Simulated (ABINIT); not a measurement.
# SnSe2 (P-3m1) in ABINIT: further runs

Aim: see how the results for SnSe2 move with the level of theory and the settings. Levels: PBE, PBEsol. Tasks: single point, relaxation of cell and atoms.

Program: ABINIT 10.8.3 (patched build). These are calculated values, not measurements. Logs are shortened: lines on timing, memory, paths and dates and some standing lists are left out, and cuts for length are marked. The log counts tension as positive stress, the text compression.

### Step 1. Starting point

The structure is trigonal, space group P-3m1 (No. 164). The conventional cell has a = 3.811 Å, b = 3.811 Å, c = 6.136 Å, α = 90.00°, β = 90.00°, γ = 120.00°. Sn (site symmetry -3m) is surrounded by 6 Se at 2.68 Å. Se (site symmetry 3m) is surrounded by 3 Sn at 2.68 Å.

### Step 2. Single point, PBE

Contents of run.abi:

```
# Pseudopotentials
pp_dirpath "./"
pseudos "Sn.upf, Se.upf"

# Structure
acell 3*1.0
rprim
     7.2017462609     0.0000000000     0.0000000000
    -3.6008731305     6.2368952135     0.0000000000
     0.0000000000     0.0000000000    11.5953595007
ntypat 2
znucl 50 34
natom 3
typat 1 2 2
xred
     0.0000000000     0.0000000000     0.0000000000
     0.6666666667     0.3333333333     0.7510000000
     0.3333333333     0.6666666667     0.2490000000

# Plane-wave basis
ecut 48.0

# k points
kptopt 1
ngkpt 6 6 4
nshiftk 1
shiftk 0.0 0.0 0.0

# Exchange and correlation
ixc 11

# Bands and occupations
nband 42
occopt 3
tsmear 0.00183747

# SCF cycle
nstep 100
tolvrs 1.0e-10

# Output
iomode 3
prtwf 0
prtden 0
prteig 0
prtebands 0
```

Potentials or basis: PseudoDojo NC SR PBE v0.5 stringent.

Started as:

```console
$ mpirun --bind-to none -np 4 abinit run.abi > log 2>&1
```

run.abo:

```text
.Version 10.8.3 of ABINIT
 Symmetries : space group P-3 m 1 (#164); Bravais hP (primitive hexag.)
================================================================================
 Values of the parameters that define the memory need of the present run
     intxc =       0    ionmov =       0      iscf =       7    lmnmax =       6
     lnmax =       6     mgfft =      75  mpssoang =       3    mqgrid =    3617
     natom =       3  nloc_mem =       1    nspden =       1   nspinor =       1
    nsppol =       1      nsym =      12    n1xccc =    2501    ntypat =       2
    occopt =       3   xclevel =       2
       mpw =        8310          nfft =      172800          nkpt =          24
================================================================================
================================================================================

--------------------------------------------------------------------------------
------------- Echo of variables that govern the present computation ------------
--------------------------------------------------------------------------------
 -outvars: echo values of preprocessed input variables --------
            acell      1.0000000000E+00  1.0000000000E+00  1.0000000000E+00 Bohr
              amu      1.18710000E+02  7.89600000E+01
             ecut      4.80000000E+01 Hartree
              ixc          11
         kptrlatt        6    0    0      0    6    0      0    0    4
          kptrlen      4.32104776E+01
            natom           3
            nband          42
            ngfft          48      48      75
             nkpt          24
            nstep         100
             nsym          12
           ntypat           2
           occopt           3
           prtden           0
        prtebands           0
           prteig           0
            prtwf           0
            rprim      7.2017462609E+00  0.0000000000E+00  0.0000000000E+00
                      -3.6008731305E+00  6.2368952135E+00  0.0000000000E+00
                       0.0000000000E+00  0.0000000000E+00  1.1595359501E+01
          spgroup         164
           tolvrs      1.00000000E-10
           tsmear      1.83747000E-03 Hartree
            typat      1  2  2
           xangst      0.0000000000E+00  0.0000000000E+00  0.0000000000E+00
                       1.9054999987E+00  1.1001409372E+00  4.6081359969E+00
                      -1.7639782332E-11  2.2002818744E+00  1.5278639990E+00
            xcart      0.0000000000E+00  0.0000000000E+00  0.0000000000E+00
                       3.6008731304E+00  2.0789650712E+00  8.7081149850E+00
                      -3.3334357529E-11  4.1579301423E+00  2.8872445157E+00
             xred      0.0000000000E+00  0.0000000000E+00  0.0000000000E+00
                       6.6666666667E-01  3.3333333333E-01  7.5100000000E-01
                       3.3333333333E-01  6.6666666667E-01  2.4900000000E-01
            znucl       50.00000   34.00000

================================================================================

 chkinp: Checking input parameters for consistency.

================================================================================
== DATASET  1 ==================================================================

--- !DatasetInfo
iteration_state: {dtset: 1, }
dimensions: {natom: 3, nkpt: 24, mband: 42, nsppol: 1, nspinor: 1, nspden: 1, mpw: 8310, }
cutoff_energies: {ecut:  48.0, pawecutdg:  -1.0, }
electrons: {nelect:   7.00000000E+01, charge:   0.00000000E+00, occopt:   3.00000000E+00, tsmear:   1.83747000E-03, }
meta: {optdriver: 0, ionmov: 0, optcell: 0, iscf: 7, paral_kgb: 0, }
...

 Exchange-correlation functional for the present dataset will be:
  GGA: Perdew-Burke-Ernzerhof functional - ixc=11
  J.P.Perdew, K.Burke, M.Ernzerhof, PRL 77, 3865 (1996)

 Real(R)+Recip(G) space primitive vectors, cartesian coordinates (Bohr,Bohr^-1):
 R(1)=  7.2017463  0.0000000  0.0000000  G(1)=  0.1388552  0.0801681  0.0000000
 R(2)= -3.6008731  6.2368952  0.0000000  G(2)=  0.0000000  0.1603362  0.0000000
 R(3)=  0.0000000  0.0000000 11.5953595  G(3)=  0.0000000  0.0000000  0.0862414
 Unit cell volume ucvol=  5.2082339E+02 bohr^3
 Angles (23,13,12)=  9.00000000E+01  9.00000000E+01  1.20000000E+02 degrees

 getcut: wavevector=  0.0000  0.0000  0.0000  ngfft=  48  48  75
         ecut(hartree)=     48.000   => boxcut(ratio)=   2.04626

--- Pseudopotential description ------------------------------------------------
- pspini: atom type   1  psp file is ./Sn.upf
12 -101130 2 -1 1628                          pspcod,pspxc,lmax,lloc,mmax
     nproj     2     2     2

- pspini: atom type   2  psp file is ./Se.upf
12 -101130 2 -1 1214                          pspcod,pspxc,lmax,lloc,mmax
     nproj     2     2     2

   5.46645127E+03                                ecore*ucvol(ha*bohr**3)
--------------------------------------------------------------------------------

================================================================================

--- !BeginCycle
iteration_state: {dtset: 1, }
solver: {iscf: 7, nstep: 100, nline: 4, wfoptalg: 0, }
tolerances: {tolvrs: 1.00E-10, }
...

     iter   Etot(hartree)      deltaE(h)  residm     vres2
 ETOT  1  -894.85278109715    -8.949E+02 1.209E+00 2.519E+02
 ETOT  2  -898.11524284739    -3.262E+00 2.975E-02 9.685E+01
 ETOT  3  -898.12613804660    -1.090E-02 4.993E-03 3.172E+01
 ETOT  4  -898.12706269279    -9.246E-04 2.478E-02 8.118E+00
 ETOT  5  -898.12805380121    -9.911E-04 6.263E-04 3.589E-01
 ETOT  6  -898.12808027036    -2.647E-05 7.155E-04 2.887E-03
 ETOT  7  -898.12808067949    -4.091E-07 3.427E-04 1.847E-03
 ETOT  8  -898.12808085059    -1.711E-07 5.593E-04 1.969E-04
 ETOT  9  -898.12808086485    -1.426E-08 1.506E-04 1.100E-06
 ETOT 10  -898.12808086487    -2.456E-11 2.406E-04 3.210E-08
 ETOT 11  -898.12808086491    -3.820E-11 4.808E-05 7.657E-10
 ETOT 12  -898.12808086491     2.387E-12 8.557E-05 3.608E-10
 ETOT 13  -898.12808086486     4.513E-11 1.516E-05 6.098E-12

 At SCF step   13       vres2   =  6.10E-12 < tolvrs=  1.00E-10 =>converged.

 Cartesian components of stress tensor (hartree/bohr^3)
  sigma(1 1)= -1.26724556E-04  sigma(3 2)=  0.00000000E+00
  sigma(2 2)= -1.26724555E-04  sigma(3 1)=  0.00000000E+00
  sigma(3 3)= -1.72320803E-04  sigma(2 1)=  1.60542198E-13

--- !ResultsGS
iteration_state: {dtset: 1, }
comment   : Summary of ground state results
lattice_vectors:
- [  7.2017463,   0.0000000,   0.0000000, ]
- [ -3.6008731,   6.2368952,   0.0000000, ]
- [  0.0000000,   0.0000000,  11.5953595, ]
lattice_lengths: [   7.20175,    7.20175,   11.59536, ]
lattice_angles: [ 90.000,  90.000, 120.000, ] # degrees, (23, 13, 12)
lattice_volume:   5.2082339E+02
convergence: {deltae:  4.513E-11, res2:  6.098E-12, residm:  1.516E-05, diffor: null, }
etotal    :  -8.98128081E+02
entropy   :   0.00000000E+00
fermie    :   2.22093884E-01
cartesian_stress_tensor: # hartree/bohr^3
- [ -1.26724556E-04,   1.60542198E-13,   0.00000000E+00, ]
- [  1.60542198E-13,  -1.26724555E-04,   0.00000000E+00, ]
- [  0.00000000E+00,   0.00000000E+00,  -1.72320803E-04, ]
pressure_GPa:   4.1755E+00
xred      :
- [  0.0000E+00,   0.0000E+00,   0.0000E+00, Sn]
- [  6.6667E-01,   3.3333E-01,   7.5100E-01, Se]
- [  3.3333E-01,   6.6667E-01,   2.4900E-01, Se]
cartesian_forces: # hartree/bohr
- [ -0.00000000E+00,  -3.77250093E-24,  -0.00000000E+00, ]
- [ -0.00000000E+00,  -9.43125232E-24,  -1.54531812E-02, ]
- [ -0.00000000E+00,   1.32037532E-23,   1.54531812E-02, ]
force_length_stats: {min:   3.77250093E-24, max:   1.54531812E-02, mean:   1.03021208E-02, }
...

 Integrated electronic density in atomic spheres:
 ------------------------------------------------
 Atom  Sphere_radius  Integrated_density
    1        2.00000         18.46323161
    2        2.00000         21.25035113
    3        2.00000         21.25035113
================================================================================

 ----iterations are completed or convergence reached----

 Mean square residual over all n,k,spin=   38.345E-09; max=  15.155E-06
 reduced coordinates (array xred) for    3 atoms
       0.000000000000      0.000000000000      0.000000000000
       0.666666666667      0.333333333333      0.751000000000
       0.333333333333      0.666666666667      0.249000000000
 rms dE/dt=  8.4469E-02; max dE/dt=  1.7919E-01; dE/dt below (all hartree)
    1       0.000000000000      0.000000000000      0.000000000000
    2       0.000000000000      0.000000000000      0.179185191712
    3       0.000000000000     -0.000000000000     -0.179185191712

 cartesian coordinates (angstrom) at end:
    1      0.00000000000000     0.00000000000000     0.00000000000000
    2      1.90549999868555     1.10014093717839     4.60813599687231
    3     -0.00000000001764     2.20028187435677     1.52786399896299

 cartesian forces (hartree/bohr) at end:
    1     -0.00000000000000    -0.00000000000000    -0.00000000000000
    2     -0.00000000000000    -0.00000000000000    -0.01545318122313
    3     -0.00000000000000     0.00000000000000     0.01545318122313
 frms,max,avg= 7.2846995E-03 1.5453181E-02   0.000E+00  0.000E+00  0.000E+00 h/b

 cartesian forces (eV/Angstrom) at end:
    1     -0.00000000000000    -0.00000000000000    -0.00000000000000
    2     -0.00000000000000    -0.00000000000000    -0.79463452811877
    3     -0.00000000000000     0.00000000000000     0.79463452811877
 frms,max,avg= 3.7459431E-01 7.9463453E-01   0.000E+00  0.000E+00  0.000E+00 e/A
 length scales=  1.000000000000  1.000000000000  1.000000000000 bohr
              =  0.529177210544  0.529177210544  0.529177210544 angstroms
 Fermi (or HOMO) energy (hartree) =   0.22209   Average Vxc (hartree)=  -0.36803
 Eigenvalues (hartree) for nkpt=  24  k points:
 kpt#   1, nband= 42, wtk=  0.00694, kpt=  0.0000  0.0000  0.0000 (reduced coord)
  -7.40558   -7.40558   -5.18192   -5.18192   -5.18192   -5.18192   -5.18019   -5.18018
  -4.54362   -2.91858   -2.91858   -2.91848   -1.51382   -1.51382   -1.51382   -1.51382
  -1.51224   -1.51224   -1.51222   -1.51222   -1.51167   -1.51167   -0.57512   -0.57512
  -0.57379   -0.57323   -0.57323   -0.30713   -0.24185   -0.01565    0.18187    0.18187
   0.19291    0.19291    0.20715    0.24756    0.31615    0.37814    0.37814    0.50655
   0.53652    0.53652
      occupation numbers for kpt#   1
   2.00000    2.00000    2.00000    2.00000    2.00000    2.00000    2.00000    2.00000
   2.00000    2.00000    2.00000    2.00000    2.00000    2.00000    2.00000    2.00000
   2.00000    2.00000    2.00000    2.00000    2.00000    2.00000    2.00000    2.00000
   2.00000    2.00000    2.00000    2.00000    2.00000    2.00000    2.00000    2.00000
   2.00000    2.00000    1.99941    0.00000    0.00000    0.00000    0.00000    0.00000
   0.00000    0.00000
 prteigrs : prtvol=0 or 1, do not print more k-points.

--- !EnergyTerms
iteration_state     : {dtset: 1, }
comment             : Components of total free energy in Hartree
kinetic             :  3.69681860836529E+02
hartree             :  3.69199345355859E+02
xc                  : -8.47663837608808E+01
Ewald energy        : -3.93006523442599E+02
psp_core            :  1.04957867827872E+01
local_psp           : -9.90501322244049E+02
non_local_psp       : -1.79230843461631E+02
internal            : -8.98128079933985E+02
'-kT*entropy'       : -9.30879157245852E-07
total_energy        : -8.98128080864864E+02
total_energy_eV     : -2.44393101067755E+04
band_energy         : -1.54133063768212E+02
...

 Cartesian components of stress tensor (hartree/bohr^3)
  sigma(1 1)= -1.26724556E-04  sigma(3 2)=  0.00000000E+00
  sigma(2 2)= -1.26724555E-04  sigma(3 1)=  0.00000000E+00
  sigma(3 3)= -1.72320803E-04  sigma(2 1)=  1.60542198E-13

-Cartesian components of stress tensor (GPa)         [Pressure=  4.1755E+00 GPa]
- sigma(1 1)= -3.72836515E+00  sigma(3 2)=  0.00000000E+00
- sigma(2 2)= -3.72836514E+00  sigma(3 1)=  0.00000000E+00
- sigma(3 3)= -5.06985305E+00  sigma(2 1)=  4.72331452E-09

== END DATASET(S) ==============================================================
================================================================================

 -outvars: echo values of variables after computation  --------
            acell      1.0000000000E+00  1.0000000000E+00  1.0000000000E+00 Bohr
           etotal     -8.9812808086E+02
            fcart     -0.0000000000E+00 -3.7725009278E-24 -0.0000000000E+00
                      -0.0000000000E+00 -9.4312523194E-24 -1.5453181223E-02
                      -0.0000000000E+00  1.3203753247E-23  1.5453181223E-02
            rprim      7.2017462609E+00  0.0000000000E+00  0.0000000000E+00
                      -3.6008731305E+00  6.2368952135E+00  0.0000000000E+00
                       0.0000000000E+00  0.0000000000E+00  1.1595359501E+01
           strten     -1.2672455555E-04 -1.2672455524E-04 -1.7232080267E-04
                       0.0000000000E+00  0.0000000000E+00  1.6054219750E-13
           xangst      0.0000000000E+00  0.0000000000E+00  0.0000000000E+00
                       1.9054999987E+00  1.1001409372E+00  4.6081359969E+00
                      -1.7639782332E-11  2.2002818744E+00  1.5278639990E+00
             xred      0.0000000000E+00  0.0000000000E+00  0.0000000000E+00
                       6.6666666667E-01  3.3333333333E-01  7.5100000000E-01
                       3.3333333333E-01  6.6666666667E-01  2.4900000000E-01
 Calculation completed.
```

Run time: 1.7 min. Hardware: 4 MPI ranks of Arm Neoverse V2, shared host; peak memory 0.52 GiB.

What came out:

```
Free energy                                           : -24439.3101 eV
Pressure                                              : 4.2 GPa
Largest force                                         : 0.795 eV/Å
Band gap on the k mesh                                : 0.82 eV, indirect (least direct gap 1.10 eV)
Valence electrons inside the program's atomic spheres : Sn 18.46; Se 21.25
```

Forces on the atoms (eV/Å):
```
Sn   0.000  0.000  0.000
Se   0.000  0.000 -0.795
Se   0.000  0.000  0.795
```

Caveat: spin-orbit coupling is left out, which moves the levels of the heavy elements; this functional lacks dispersion, which binds the layers, so the pressure and a relaxed spacing across them are unreliable.

(Part 1 of 3 ends here.)
